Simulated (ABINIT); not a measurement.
# BaO (Fm-3m) in ABINIT: reference runs

Reference runs on BaO: the cell as given and a disturbed copy.

Program: ABINIT 10.8.3 (patched build). These are calculated values, not measurements. Logs are shortened: lines on timing, memory, paths and dates and some standing lists are left out, and cuts for length are marked. The log counts tension as positive stress, the text compression.

### 1 The structure

The structure is cubic, space group Fm-3m (No. 225). The conventional cell has a = 5.500 Å, b = 5.500 Å, c = 5.500 Å, α = 90.00°, β = 90.00°, γ = 90.00°. Around Ba (site symmetry m-3m) lie 6 O at 2.75 Å. O (site symmetry m-3m) has 6 Ba at 2.75 Å as nearest neighbours.

### 2 Single point, PBE

File run.abi:

```
pp_dirpath "./"
pseudos "Ba.GGA_PBE-JTH.xml, O.GGA_PBE-JTH.xml"

structure "poscar:POSCAR"
natom 2

ecut 23.0
pawecutdg 45.0

kptopt 1
ngkpt 8 8 8
nshiftk 1
shiftk 0.0 0.0 0.0

ixc 11

nband 12
occopt 3
tsmear 0.00183747

nstep 100
tolvrs 1.0e-9

iomode 3
prtwf 0
prtden 0
prteig 0
prtebands 0
enunit 2
```

File POSCAR:

```
BaO
1.0
    0.0000000000      2.7500000000      2.7500000000
    2.7500000000      0.0000000000      2.7500000000
    2.7500000000      2.7500000000      0.0000000000
Ba O
1 1
Direct
    0.0000000000      0.0000000000      0.0000000000  Ba
    0.5000000000      0.5000000000      0.5000000000  O
```

Potentials or basis: JTH PAW PBE v2.0.

Launch:

```sh
$ abinit run.abi > log 2>&1
```

run.abo:

```text
.Version 10.8.3 of ABINIT
 Symmetries : space group Fm -3 m (#225); Bravais cF (face-center cubic)
================================================================================
 Values of the parameters that define the memory need of the present run
     intxc =       0    ionmov =       0      iscf =      17    lmnmax =      18
     lnmax =       6     mgfft =      32  mpssoang =       3    mqgrid =    3001
     natom =       2  nloc_mem =       2    nspden =       1   nspinor =       1
    nsppol =       1      nsym =      48    n1xccc =       1    ntypat =       2
    occopt =       3   xclevel =       2
       mpw =        1490          nfft =       32768          nkpt =          29
 PAW method is used; the additional fine FFT grid is defined by:
   mgfftf=        48    nfftf =    110592
================================================================================
================================================================================

--------------------------------------------------------------------------------
------------- Echo of variables that govern the present computation ------------
--------------------------------------------------------------------------------
 -outvars: echo values of preprocessed input variables --------
            acell      1.0000000000E+00  1.0000000000E+00  1.0000000000E+00 Bohr
              amu      1.37327000E+02  1.59994000E+01
             ecut      2.30000000E+01 Hartree
           enunit           2
              ixc          11
         kptrlatt        8    0    0      0    8    0      0    0    8
          kptrlen      5.87944790E+01
            natom           2
            nband          12
            ngfft          32      32      32
          ngfftdg          48      48      48
             nkpt          29
            nstep         100
             nsym          48
           ntypat           2
           occopt           3
        pawecutdg      4.50000000E+01 Hartree
         pawxcdev           0
           prtden           0
        prtebands           0
           prteig           0
            prtwf           0
            rprim      0.0000000000E+00  5.1967468462E+00  5.1967468462E+00
                       5.1967468462E+00  0.0000000000E+00  5.1967468462E+00
                       5.1967468462E+00  5.1967468462E+00  0.0000000000E+00
          spgroup         225
           tolvrs      1.00000000E-09
           tsmear      1.83747000E-03 Hartree
            typat      1  2
           useylm           1
           xangst      0.0000000000E+00  0.0000000000E+00  0.0000000000E+00
                       2.7500000000E+00  2.7500000000E+00  2.7500000000E+00
            xcart      0.0000000000E+00  0.0000000000E+00  0.0000000000E+00
                       5.1967468462E+00  5.1967468462E+00  5.1967468462E+00
             xred      0.0000000000E+00  0.0000000000E+00  0.0000000000E+00
                       5.0000000000E-01  5.0000000000E-01  5.0000000000E-01
            znucl       56.00000    8.00000

================================================================================

 chkinp: Checking input parameters for consistency.

================================================================================
== DATASET  1 ==================================================================

--- !DatasetInfo
iteration_state: {dtset: 1, }
dimensions: {natom: 2, nkpt: 29, mband: 12, nsppol: 1, nspinor: 1, nspden: 1, mpw: 1490, }
cutoff_energies: {ecut:  23.0, pawecutdg:  45.0, }
electrons: {nelect:   1.60000000E+01, charge:   0.00000000E+00, occopt:   3.00000000E+00, tsmear:   1.83747000E-03, }
meta: {optdriver: 0, ionmov: 0, optcell: 0, iscf: 17, paral_kgb: 0, }
...

 Exchange-correlation functional for the present dataset will be:
  GGA: Perdew-Burke-Ernzerhof functional - ixc=11
  J.P.Perdew, K.Burke, M.Ernzerhof, PRL 77, 3865 (1996)

 Real(R)+Recip(G) space primitive vectors, cartesian coordinates (Bohr,Bohr^-1):
 R(1)=  0.0000000  5.1967468  5.1967468  G(1)= -0.0962140  0.0962140  0.0962140
 R(2)=  5.1967468  0.0000000  5.1967468  G(2)=  0.0962140 -0.0962140  0.0962140
 R(3)=  5.1967468  5.1967468  0.0000000  G(3)=  0.0962140  0.0962140 -0.0962140
 Unit cell volume ucvol=  2.8068854E+02 bohr^3
 Angles (23,13,12)=  6.00000000E+01  6.00000000E+01  6.00000000E+01 degrees

 Coarse grid specifications (used for wave-functions):

 getcut: wavevector=  0.0000  0.0000  0.0000  ngfft=  32  32  32
         ecut(hartree)=     23.000   => boxcut(ratio)=   2.01685

 Fine grid specifications (used for densities):

 getcut: wavevector=  0.0000  0.0000  0.0000  ngfft=  48  48  48
         ecut(hartree)=     45.000   => boxcut(ratio)=   2.16283

--- Pseudopotential description ------------------------------------------------
- pspini: atom type   1  psp file is ./Ba.GGA_PBE-JTH.xml
 Pseudopotential format is: paw10
 basis_size (lnmax)=  6 (lmn_size= 18), orbitals=   0   0   1   1   2   2
 Spheres core radius: rc_sph= 2.31518568
 Shapefunction is SIN type: shapef(r)=[sin(pi*r/rshp)/(pi*r/rshp)]**2
 Radius for shape functions =  1.90897922
 Compensation charge density is not taken into account in XC energy/potential

- pspini: atom type   2  psp file is ./O.GGA_PBE-JTH.xml
 Pseudopotential format is: paw10
 basis_size (lnmax)=  4 (lmn_size=  8), orbitals=   0   0   1   1
 Spheres core radius: rc_sph= 1.41465230
 Shapefunction is SIN type: shapef(r)=[sin(pi*r/rshp)/(pi*r/rshp)]**2
 Radius for shape functions =  1.20231231
 Compensation charge density is not taken into account in XC energy/potential

   1.06045258E+03                                ecore*ucvol(ha*bohr**3)
--------------------------------------------------------------------------------

[... 7 lines left out ...]

     iter   Etot(hartree)      deltaE(h)  residm     nres2
 ETOT  1  -42.144212351343    -4.214E+01 4.544E-02 4.160E+01
 ETOT  2  -42.130035268403     1.418E-02 1.765E-02 5.752E+01
 ETOT  3  -42.080791248405     4.924E-02 4.731E-03 2.460E+00
 ETOT  4  -42.082344851312    -1.554E-03 8.855E-04 1.020E+00
 ETOT  5  -42.081135341693     1.210E-03 9.553E-04 3.200E-02
 ETOT  6  -42.081242716787    -1.074E-04 8.576E-04 6.138E-03
 ETOT  7  -42.081236849987     5.867E-06 4.014E-04 3.646E-04
 ETOT  8  -42.081238178837    -1.329E-06 2.346E-04 8.246E-05
 ETOT  9  -42.081238084168     9.467E-08 9.049E-05 7.759E-06
 ETOT 10  -42.081238073313     1.085E-08 4.765E-05 6.947E-07
 ETOT 11  -42.081238073083     2.302E-10 1.748E-05 2.378E-07
 ETOT 12  -42.081238072937     1.461E-10 9.041E-06 2.026E-08
 ETOT 13  -42.081238072926     1.076E-11 3.306E-06 3.330E-09
 ETOT 14  -42.081238072922     3.382E-12 1.704E-06 2.515E-10

 At SCF step   14       nres2   =  2.52E-10 < tolvrs=  1.00E-09 =>converged.

 Cartesian components of stress tensor (hartree/bohr^3)
  sigma(1 1)= -1.49728496E-04  sigma(3 2)=  0.00000000E+00
  sigma(2 2)= -1.49728496E-04  sigma(3 1)=  0.00000000E+00
  sigma(3 3)= -1.49728496E-04  sigma(2 1)=  0.00000000E+00

--- !ResultsGS
iteration_state: {dtset: 1, }
comment   : Summary of ground state results
lattice_vectors:
- [  0.0000000,   5.1967468,   5.1967468, ]
- [  5.1967468,   0.0000000,   5.1967468, ]
- [  5.1967468,   5.1967468,   0.0000000, ]
lattice_lengths: [   7.34931,    7.34931,    7.34931, ]
lattice_angles: [ 60.000,  60.000,  60.000, ] # degrees, (23, 13, 12)
lattice_volume:   2.8068854E+02
convergence: {deltae:  3.382E-12, res2:  2.515E-10, residm:  1.704E-06, diffor: null, }
etotal    :  -4.20812381E+01
entropy   :   0.00000000E+00
fermie    :   1.31102460E-01
cartesian_stress_tensor: # hartree/bohr^3
- [ -1.49728496E-04,   0.00000000E+00,   0.00000000E+00, ]
- [  0.00000000E+00,  -1.49728496E-04,   0.00000000E+00, ]
- [  0.00000000E+00,   0.00000000E+00,  -1.49728496E-04, ]
pressure_GPa:   4.4052E+00
xred      :
- [  0.0000E+00,   0.0000E+00,   0.0000E+00, Ba]
- [  5.0000E-01,   5.0000E-01,   5.0000E-01,  O]
cartesian_forces: # hartree/bohr
- [ -0.00000000E+00,  -0.00000000E+00,  -0.00000000E+00, ]
- [ -0.00000000E+00,  -0.00000000E+00,  -0.00000000E+00, ]
force_length_stats: {min:   0.00000000E+00, max:   0.00000000E+00, mean:   0.00000000E+00, }
...

 Integrated electronic density in atomic spheres:
 ------------------------------------------------
 Atom  Sphere_radius  Integrated_density
    1        2.31519          6.54198332
    2        1.41465          4.50850545

================================================================================

 ----iterations are completed or convergence reached----

 Mean square residual over all n,k,spin=   13.382E-09; max=  17.040E-07
 reduced coordinates (array xred) for    2 atoms
       0.000000000000      0.000000000000      0.000000000000
       0.500000000000      0.500000000000      0.500000000000
 rms dE/dt=  0.0000E+00; max dE/dt=  0.0000E+00; dE/dt below (all hartree)
    1       0.000000000000      0.000000000000      0.000000000000
    2       0.000000000000      0.000000000000      0.000000000000

 cartesian coordinates (angstrom) at end:
    1      0.00000000000000     0.00000000000000     0.00000000000000
    2      2.75000000000000     2.75000000000000     2.75000000000000

 cartesian forces (hartree/bohr) at end:
    1     -0.00000000000000    -0.00000000000000    -0.00000000000000
    2     -0.00000000000000    -0.00000000000000    -0.00000000000000
 frms,max,avg= 0.0000000E+00 0.0000000E+00   0.000E+00  0.000E+00  0.000E+00 h/b

 cartesian forces (eV/Angstrom) at end:
    1     -0.00000000000000    -0.00000000000000    -0.00000000000000
    2     -0.00000000000000    -0.00000000000000    -0.00000000000000
 frms,max,avg= 0.0000000E+00 0.0000000E+00   0.000E+00  0.000E+00  0.000E+00 e/A
 length scales=  1.000000000000  1.000000000000  1.000000000000 bohr
              =  0.529177210544  0.529177210544  0.529177210544 angstroms
 Fermi (or HOMO) energy (hartree) =   0.13110   Average Vxc (hartree)=  -0.36996
 Eigenvalues (hartree) for nkpt=  29  k points:
 kpt#   1, nband= 12, wtk=  0.00195, kpt=  0.0000  0.0000  0.0000 (reduced coord)
  -0.85691   -0.45902   -0.28601   -0.28601   -0.28601    0.08014    0.08014    0.08014
   0.22891    0.26721    0.26721    0.26721
      occupation numbers for kpt#   1
   2.00000    2.00000    2.00000    2.00000    2.00000    2.00000    2.00000    2.00000
   0.00000    0.00000    0.00000    0.00000
 prteigrs : prtvol=0 or 1, do not print more k-points.

 Fermi (or HOMO) energy (eV) =   3.56748   Average Vxc (eV)= -10.06726
 Eigenvalues (   eV  ) for nkpt=  29  k points:
 kpt#   1, nband= 12, wtk=  0.00195, kpt=  0.0000  0.0000  0.0000 (reduced coord)
 -23.31784  -12.49067   -7.78285   -7.78285   -7.78285    2.18075    2.18075    2.18075
   6.22889    7.27127    7.27127    7.27127
 prteigrs : prtvol=0 or 1, do not print more k-points.

--- !EnergyTerms
iteration_state     : {dtset: 1, }
comment             : Components of total free energy in Hartree
kinetic             :  1.67431160053712E+01
hartree             :  7.20675749884835E+00
xc                  : -1.26312837630985E+01
Ewald energy        : -3.62875665574323E+01
psp_core            :  3.77804017675203E+00
local_psp           : -2.28111425967840E+01
PAW spherical_terms :  1.92084223182732E+00
internal            : -4.20812370045159E+01
'-kT*entropy'       : -6.34620469428897E-12
total_energy        : -4.20812370045223E+01
total_energy_eV     : -1.14508879383872E+03
...

--- !EnergyTermsDC
iteration_state     : {dtset: 1, }
comment             : '"Double-counting" decomposition of free energy'
band_energy         : -4.10311999121668E+00
Ewald energy        : -3.62875665574323E+01
psp_core            :  3.77804017675203E+00
xc_dc               : -7.67192494179151E+00
PAW spherical_terms :  2.20333324077230E+00
internal            : -4.20812380729161E+01
'-kT*entropy'       : -6.34620469428897E-12
total_energy_dc     : -4.20812380729225E+01
total_energy_dc_eV  : -1.14508882291137E+03
...

--- !EnergyTermsWithPAWCore
iteration_state     : {dtset: 1, }
comment             : 'Components of total free energy, including PAW core contributions'
Total energy        : -8.21099809561585E+03
Total energy DC     : -8.21099809668425E+03
Total energy (eV)   : -2.23432640644817E+05
Total energy DC (eV): -2.23432640673890E+05
...

 Cartesian components of stress tensor (hartree/bohr^3)
  sigma(1 1)= -1.49728496E-04  sigma(3 2)=  0.00000000E+00
  sigma(2 2)= -1.49728496E-04  sigma(3 1)=  0.00000000E+00
  sigma(3 3)= -1.49728496E-04  sigma(2 1)=  0.00000000E+00

-Cartesian components of stress tensor (GPa)         [Pressure=  4.4052E+00 GPa]
- sigma(1 1)= -4.40516443E+00  sigma(3 2)=  0.00000000E+00
- sigma(2 2)= -4.40516443E+00  sigma(3 1)=  0.00000000E+00
- sigma(3 3)= -4.40516443E+00  sigma(2 1)=  0.00000000E+00

== END DATASET(S) ==============================================================
================================================================================

 -outvars: echo values of variables after computation  --------
            acell      1.0000000000E+00  1.0000000000E+00  1.0000000000E+00 Bohr
           etotal     -4.2081238073E+01
            fcart     -0.0000000000E+00 -0.0000000000E+00 -0.0000000000E+00
                      -0.0000000000E+00 -0.0000000000E+00 -0.0000000000E+00
            rprim      0.0000000000E+00  5.1967468462E+00  5.1967468462E+00
                       5.1967468462E+00  0.0000000000E+00  5.1967468462E+00
                       5.1967468462E+00  5.1967468462E+00  0.0000000000E+00
           strten     -1.4972849551E-04 -1.4972849551E-04 -1.4972849551E-04
                       0.0000000000E+00  0.0000000000E+00  0.0000000000E+00
           xangst      0.0000000000E+00  0.0000000000E+00  0.0000000000E+00
                       2.7500000000E+00  2.7500000000E+00  2.7500000000E+00
             xred      0.0000000000E+00  0.0000000000E+00  0.0000000000E+00
                       5.0000000000E-01  5.0000000000E-01  5.0000000000E-01
 Calculation completed.
```

It took 17 s on 1 thread of Arm Neoverse V2, shared host; peak memory 0.12 GiB.

Results:

| Property | Result |
| --- | --- |
| Free energy | -1145.0888 eV |
| Pressure | 4.4 GPa |
| Band gap on the k mesh | 1.92 eV, direct |
| Valence electrons inside the program's atomic spheres | Ba 6.54; O 4.51 |

Caveat: this set's barium file shifts pressures by 1.5 GPa and gaps by 0.1 eV against other sets; spin-orbit coupling is left out, which moves the levels of the heavy elements. A k mesh can miss the band edges.

### 3 Single point, PBE (atoms moved at random, drawn with an rms of 0.05 Å)

File run.abi:

```
# Pseudopotentials
pp_dirpath "./"
pseudos "Ba.GGA_PBE-JTH.xml, O.GGA_PBE-JTH.xml"

# Structure
acell 3.8890872965 3.8890872965 3.8890872965 Angstrom
rprim
     0.0000000000     0.7071067812     0.7071067812
     0.7071067812     0.0000000000     0.7071067812
     0.7071067812     0.7071067812     0.0000000000
ntypat 2
znucl 56 8
natom 2
typat 1 2
xred
    -0.0122640000     0.0104160000     0.0059950000
     0.5033200000     0.5062300000     0.5031880000
chkprim 0
chksymtnons 0
tolsym 1.0e-6

# Plane-wave basis
ecut 23.0
pawecutdg 45.0

# k points
kptopt 1
ngkpt 8 8 8
nshiftk 1
shiftk 0.0 0.0 0.0

# Exchange and correlation
ixc 11

# Bands and occupations
nband 12
occopt 3
tsmear 0.00183747

# SCF cycle
nstep 100
tolvrs 1.0e-9

# Output
iomode 3
prtwf 0
prteig 0
prtebands 0
enunit 1
prtden 1
prtvha 1
prtvclmb 1
prtpot 1
```

Potentials or basis: JTH PAW PBE v2.0.

Launch:

```sh
$ abinit run.abi > log 2>&1
```

It took 2.3 min on 1 thread of Arm Neoverse V2, shared host; peak memory 0.28 GiB.

Results (log left out):

```yaml
Free_energy: -1145.0878 eV
Pressure: 4.5 GPa
Largest_force: 0.043 eV/Å
Band_gap_on_the_k_mesh: 1.93 eV, direct
Valence_electrons_inside_the_program's_atomic_spheres: Ba 6.54; O 4.50
```

Forces in eV/Å, atoms in the order of the input:
```
Ba  -0.015  0.030  0.026
O    0.015 -0.030 -0.026
```

Levels at points of the mesh, in eV from the valence-band top:
| k point | band 4 | band 5 | band 6 | band 7 | band 8 | band 9 | band 10 | band 11 | band 12 |
| --- | --- | --- | --- | --- | --- | --- | --- | --- | --- |
| (0.00, 0.00, 0.00) | -10.37 | -10.37 | -0.42 | -0.41 | -0.41 | 3.64 | 4.69 | 4.69 | 4.70 |
| (0.50, 0.00, 0.00) | -10.49 | -10.49 | -2.07 | -1.57 | -1.57 | 4.96 | 7.23 | 7.24 | 8.26 |
| (0.00, 0.50, 0.00) | -10.49 | -10.49 | -2.07 | -1.57 | -1.56 | 4.96 | 7.22 | 7.23 | 8.26 |
| (0.50, 0.50, 0.00) | -10.99 | -10.98 | -0.21 | -0.20 | 0.00 | 1.93 | 6.06 | 9.00 | 9.48 |
| (0.00, 0.00, 0.50) | -10.49 | -10.49 | -2.07 | -1.57 | -1.56 | 4.96 | 7.22 | 7.23 | 8.26 |
| (0.50, 0.00, 0.50) | -10.99 | -10.99 | -0.21 | -0.20 | 0.00 | 1.93 | 6.06 | 9.00 | 9.48 |
| (0.00, 0.50, 0.50) | -10.99 | -10.98 | -0.21 | -0.20 | 0.00 | 1.94 | 6.06 | 9.00 | 9.48 |
| (0.50, 0.50, 0.50) | -10.49 | -10.49 | -2.07 | -1.57 | -1.57 | 4.96 | 7.22 | 7.23 | 8.26 |

Caveat: this set's barium file shifts pressures by 1.5 GPa and gaps by 0.1 eV against other sets; spin-orbit coupling is left out, which moves the levels of the heavy elements. A k mesh can miss the band edges.
